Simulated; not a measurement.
Density of states of NaIn (Fd-3m, a = 7.462 Å, b = 7.462 Å, c = 7.462 Å, α = 90.00°, β = 90.00°, γ = 90.00°), in states per eV and primitive cell, averaged over bins of 0.5 eV. Level of theory: DFT PBE, scalar-relativistic, plane waves, PAW.

Settings: cutoff 420 eV, Γ-centred mesh 10×10×10 on the computed 4-atom cell, Gaussian smearing of 0.10 eV; no spin polarisation.

The cell is relaxed at this level. The states (both spins) are summed by tetrahedra on a 15×15×15 mesh at the self-consistent density. Energies are bin centres; the table starts no lower than −8 eV and ends at 6 eV, or lower where the solved bands end.

It is a metal at this level.

```tsv
E − E_F (eV)	total	In 5p	In 5s	Na 3s
-7.60	0.36	0.02	0.20	0.14
-7.10	0.75	0.10	0.44	0.20
-6.60	1.28	0.26	0.84	0.17
-6.10	1.17	0.32	0.78	0.06
-5.60	0.44	0.14	0.29	0.01
-5.10	0.71	0.26	0.44	0.01
-4.60	1.49	0.62	0.77	0.08
-4.10	0.72	0.30	0.39	0.03
-3.60	0.44	0.18	0.25	0.01
-3.10	0.28	0.11	0.16	0.01
-2.60	1.32	0.95	0.16	0.18
-2.10	1.53	1.15	0.19	0.16
-1.60	1.95	1.63	0.17	0.11
-1.10	1.71	1.50	0.11	0.06
-0.60	1.28	1.18	0.06	0.02
-0.10	0.84	0.60	0.12	0.10
0.40	1.78	0.92	0.45	0.33
0.90	2.04	1.10	0.51	0.30
1.40	1.33	0.79	0.26	0.17
1.90	2.22	1.37	0.25	0.31
2.40	1.92	1.14	0.14	0.33
2.90	2.04	1.11	0.14	0.46
3.40	1.96	0.96	0.15	0.42
3.90	2.40	1.02	0.14	0.47
4.40	2.01	0.68	0.09	0.33
```

The columns after the total are the Löwdin projections on the occupied valence shells of the potentials. The rest of the total lies in shells that are empty in the free atom, which aren't projected, and between the atoms.

Cost: 3 timed runs behind this took 2.2 to 51 s of wall time each, on one thread of Arm Neoverse V1 (where recorded). Of these: PBE single point, 51 s. Launch command of the longest: `dft run input.yaml --threads 1 --pin off --max-ram 2560MiB --backend cpu --events-out ev --progress --plain --runs-dir out`. Some hosts were shared, so the times are rough. The program was a development build.
